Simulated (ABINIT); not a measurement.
Wanted: the native input for an ABINIT 10.8.3 (patched build) run.

```yaml
Task: band structure
Functional: HCTH407
Potentials_or_basis: JTH PAW PBE v2.0
Cutoff: 544 eV
k_mesh: 8 × 8 × 5
Occupations: fermi-dirac, width 0.05 eV
Spin: no spin polarisation
Fine-grid_cutoff: 1088.46 eV
Exchange_and_correlation_inside_the_PAW_spheres: full angular mesh (pawxcdev 0, this build's default; the released program takes 1)
```

SnS2 (Berndtite-2T):

```
Sn S
1.0
     3.63900    0.00000    0.00000
    -1.81950    3.15147    0.00000
     0.00000    0.00000    5.86800
Sn S
1 2
Direct
  0.00000 0.00000 0.00000
  0.66667 0.33333 0.75000
  0.33333 0.66667 0.25000
```

These files were run (other wordings do the same):

run.abi

```
# Datasets: ground state, then fixed potential
ndtset 2

# Pseudopotentials
pp_dirpath "./"
pseudos "Sn.GGA_PBE-JTH.xml, S.GGA_PBE-JTH.xml"

# Structure
acell 3*1.0 Angstrom
rprim
     3.6390000000     0.0000000000     0.0000000000
    -1.8195000000     3.1514664444     0.0000000000
     0.0000000000     0.0000000000     5.8680000000
ntypat 2
znucl 50 16
natom 3
typat 1 2 2
xred
     0.0000000000     0.0000000000     0.0000000000
     0.6666666667     0.3333333333     0.7500000000
     0.3333333333     0.6666666667     0.2500000000

# Plane-wave basis
ecut 20.0
pawecutdg 40.0

# Exchange and correlation
ixc 27

# Bands and occupations
occopt 3
tsmear 0.00183747

# SCF cycle
nstep 100

# Output
iomode 3
prtwf 0
prteig 0
prtebands 0
enunit 1
prtden1 1
prtvha1 1
prtvclmb1 1
prtpot1 1

# Dataset 1
kptopt1 1
ngkpt1 8 8 5
nshiftk1 1
shiftk1 0.0 0.0 0.0
nband1 17
tolvrs1 1.0e-9

# Dataset 2: bands along G-M-K-G-A-L-H-A
iscf2 -2
getden2 1
nband2 21
nbdbuf2 2
tolwfr2 1.0e-12
kptopt2 -7
ndivsm2 6
prteig2 1
kptbounds2
     0.0000000000     0.0000000000     0.0000000000
     0.5000000000     0.0000000000     0.0000000000
     0.3333333333     0.3333333333     0.0000000000
     0.0000000000     0.0000000000     0.0000000000
     0.0000000000     0.0000000000     0.5000000000
     0.5000000000     0.0000000000     0.5000000000
     0.3333333333     0.3333333333     0.5000000000
     0.0000000000     0.0000000000     0.5000000000
```

Potentials or basis: JTH PAW PBE v2.0.

Run with:

```console
$ abinit run.abi > log 2>&1
```

It gave:

| Item | Value |
| --- | --- |
| Largest force | 0.197 eV/Å |
| Band gap on the k mesh | 1.66 eV, indirect (least direct gap 2.12 eV) |
| Valence electrons inside the program's atomic spheres | Sn 11.93; S 3.62 |

Caveat: the PAW data sets were made with another functional, which shifts forces and pressure a little; spin-orbit coupling is left out, which moves the levels of the heavy elements; an odd mesh through Γ misses points on the zone boundary, where band edges often lie.

Run time: 2 min on 1 thread of Arm Neoverse V1 (shared host), peak memory 0.15 GiB.
